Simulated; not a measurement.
## An elastic constant from a strain scan in MgCl2

All numbers below come from an electronic-structure code, DFT PBE+D3(BJ), scalar-relativistic, plane waves, PAW. Settings: plane waves to 420 eV, k-mesh 9×9×4 (Γ-centred), Gaussian smearing 0.05 eV. No spin polarisation. Energies are free energies at this smearing, counted from the undisturbed cell; pressure is positive in compression.

Reference structure (as given, not relaxed at this level; it stands at -0.2 GPa; this form isn't the usual structure):

```yaml
crystal:
  lattice:
    - [3.64100, 0.00000, 0.00000]
    - [-1.82050, 3.15320, 0.00000]
    - [0.00000, 0.00000, 5.92700]
  atoms:
    - { symbol: Mg, position: [0.00000, 0.00000, 0.00000] }
    - { symbol: Cl, position: [0.33333, 0.66667, 0.23000] }
    - { symbol: Cl, position: [0.66667, 0.33333, 0.77000] }
```

The cell is strained by ε times the Voigt pattern (1, 0, 0, 0, 0, 0) (xx, yy, zz, yz, xz, xy; engineering shear) with fractional coordinates fixed. The cell holds 3 atoms in V0 = 68.05 Å³. The stress column is τ = (1/V0) dE/dε, got from the stress tensor σ (compression positive) at each point as −det(1 + εP) σ : P(1 + εP)⁻¹, with P the pattern as a tensor.

| ε | ΔE (meV/atom) | τ (GPa) |
| --- | --- | --- |
| -0.0400 | 8.724 | -3.559 |
| -0.0300 | 4.453 | -2.488 |
| -0.0200 | 1.644 | -1.493 |
| -0.0100 | 0.192 | -0.570 |
| 0.0000 | 0.000 | 0.288 |
| 0.0100 | 0.978 | 1.083 |
| 0.0200 | 3.041 | 1.822 |
| 0.0300 | 6.111 | 2.507 |
| 0.0350 | 8.001 | 2.830 |
| 0.0400 | ? | ? |

**Question.** Which combination of elastic constants does this scan measure, and how large is it?

**Answer.** For small ε, τ = τ0 + Kε with K = pᵀCp, which for this pattern is C11 in the Cartesian frame shown. The parabola through τ at ε = -0.0100, 0 and 0.0100 has slope K = 83 GPa at zero. The energies per cell, E = NΔE, of the same two points give K = 2[E(ε₊)/ε₊ − E(ε₋)/ε₋]/[(ε₊ − ε₋)V0] = 83 GPa, in agreement. These are clamped-ion values.

**Question.** Predict the withheld row at ε = 0.0400 from the harmonic law, and compare.

**Answer.** ΔE = V0(τ0 ε + Kε²/2)/N = 10.991 meV/atom and τ = 3.59 GPa. The calculation gives 10.115 meV/atom and 3.14 GPa: the energy lies 8 % below the harmonic value, as bonds soften when stretched.

Forces appear on the atoms along this scan, and letting them relax would lower the energy and soften the response.

Time and hardware: 10 of the runs behind this (PBE+D3(BJ) single point; inputs of 3 atoms) took 1.9 to 4.8 s of wall time each (median 4 s), on one thread (processor not recorded). The program was a development build.
